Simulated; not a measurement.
A crystal relaxed with r2SCAN has space group C2/c (No. 15) and a = 8.310 Å, b = 4.971 Å, c = 6.127 Å, β = 114.1°.

```csv
atom,site,x,y,z
Xx,8f,0.6971,0.9477,0.3370
C,4e,0.5000,0.5659,0.7500
O,4e,0.5000,0.8219,0.7500
O,8f,0.1468,0.9352,0.8137
```

The r2SCAN gap is indirect, 5.84 eV (k = (1/3, -0.344, 0.010) to k = (-0.135, -0.135, 0.094)), below the direct gap of 5.97 eV at Γ–M₂ (0.33 of the way from Γ). The HSE06 gap is indirect, 7.20 eV (k = (1/3, -0.344, 0.010) to k = (-0.135, -0.135, 0.094)), below the direct gap of 7.34 eV at Γ–M₂ (0.33 of the way from Γ). PBE0 gives an indirect gap of 7.99 eV, from k = (1/3, -0.344, 0.010) to k = (-0.135, -0.135, 0.094); the least direct gap is 8.13 eV at Γ–M₂ (0.33 of the way from Γ). Meshes: r2SCAN 6×6×6, HSE06 4×4×4, PBE0 4×4×4. r2SCAN's ε∞ is a tensor with principal values 2.1, 2.5, 2.5.

Task: Which element is Xx?
A. Cs
B. Li
C. H
D. Rb

Result: B. Xx is Li: Li2CO3 (C2/c) from a database structure. Around Li lie 4 O at 1.89–2.00 Å; around C lie 3 O at 1.27–1.29 Å; around O lie 1 C at 1.27 Å and 2 Li at 1.89 Å; around O lie 1 C at 1.29 Å and 3 Li at 1.94–2.00 Å.

No spin polarisation and no zero-point or thermal motion.

Where an edge lies off the special points, it is a point of the mesh or the k point where a search put PBE's edge or least direct gap, reused for the other functionals, whose own edges may lie a little apart.

Coordinates of k points refer to the reciprocal vectors of the primitive cell of the runs.

The meshes of the hybrids are coarse, so their gaps aren't converged to the digits shown.

For a response run the program warns that the ground state's bands aren't all converged, so ε∞ carries an extra error.

Cost: 7 timed runs behind this (inputs of 12 atoms) took 8.9 to 57 s of wall time each (median 24 s), on one NVIDIA H100 GPU, with 2 threads of AMD EPYC 7R13 (Zen 3). For example: r2SCAN single point, 8.9 s; PBE band structure, 10 s; r2SCAN relaxation, 16 s; PBE relaxation, 24 s; HSE06 single point, 54 s; PBE0 single point, 57 s. Each time covers all that its run computed. The hosts were shared, and the program was a development build.
